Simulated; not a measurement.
GdCu: the change of energy less free atoms and pressure with volume scale

All results are calculated. Periodic Kohn-Sham DFT of a crystal at fixed atoms, scaled to volume_scale times the given cell; pressure positive in compression, energy less spherical unpolarised free atoms, largest_vzz the field gradient of largest size among the nuclei.

The cell before it is scaled or strained (space group Pm-3m, No. 221):
```
GdCu
1.0
      3.5020     0.0000     0.0000
      0.0000     3.5020     0.0000
      0.0000     0.0000     3.5020
Gd Cu
1 1
Direct
  0.50000 0.50000 0.50000
  0.00000 0.00000 0.00000
```

Settings of every row: method all-electron LAPW; functional PBE; relativity scalar; k mesh 9x9x9; filling fermi-dirac; smearing width 0.08 eV; basis error target 1 meV/atom; nucleus gaussian.

Atom:
| element | start moment (bohr magneton) |
| --- | --- |
| Gd | 7 |
| Cu | 0 |

Limits: no spin-orbit coupling on heavy atoms; open f shell, the state may not be the lowest; with one magnetic atom in the cell only parallel moments are possible.

| row | volume scale | V (Å³/atom) | energy less free atoms (eV/atom) | pressure (GPa) |
| --- | --- | --- | --- | --- |
| 1 | 0.96 | 20.615 | -9.146 | 3.495 |
| 2 | 0.98 | 21.045 | -9.1532 | 1.954 |
| 3 | 1 | 21.474 | ? | ? |
| 4 | 1.02 | 21.904 | -9.1564 | -0.684 |
| 5 | 1.04 | 22.333 | -9.153 | -1.809 |

Cell moment is 7.09 bohr magneton in every row.

Question: what energy less free atoms and pressure should row 3 give?

Worked fit of energy less free atoms. Take u = (V_r/V)^(2/3) − 1 with V_r = 21.474 Å³ an atom, which is twice the finite (Eulerian) strain; such expansions in the strain, on which the Birch-Murnaghan equation of state is built, carry the rest volume and the bulk modulus. The shown rows have u = 0.02759, 0.01354, -0.01313, -0.02581. Least squares give energy less free atoms = −9.15656 + 0.1142 × u + 9.74 × u² eV/atom; a straight line predicts inner rows, each left out in turn, worse (root mean square 0.004 against 6e-05 eV/atom). All shown rows lie on it to the printed digit. The withheld row has u = 0, so the fit gives −9.15656 + 0.1142 × (0) + 9.74 × (0)² = -9.1566 eV/atom.

The calculation gave -9.1566 eV/atom. The fit meets it to the printed digit.

Worked fit of pressure. Take u = (V_r/V)^(2/3) − 1 with V_r = 21.474 Å³ an atom, which is twice the finite (Eulerian) strain; such expansions in the strain, on which the Birch-Murnaghan equation of state is built, carry the rest volume and the bulk modulus. The shown rows have u = 0.02759, 0.01354, -0.01313, -0.02581. Least squares give pressure = 0.5681 + 98.849 × u + 261.9 × u² GPa; a straight line predicts inner rows, each left out in turn, worse (root mean square 0.11 against 0.0015 GPa). The rows lie off it by 0.000, -0.001, 0.001, 0.000. The withheld row has u = 0, so the fit gives 0.5681 + 98.849 × (0) + 261.9 × (0)² = 0.568 GPa.

The calculation gave 0.565 GPa. The fit lies 0.003 GPa (0.057 % of the column's range) above it; its largest miss of a shown row is 0.001 GPa.

Timing: 5 timed runs behind this (inputs of 2 atoms) took 23 to 31 s of wall time each (median 25 s), on one thread (processor not recorded). The program was a development build.
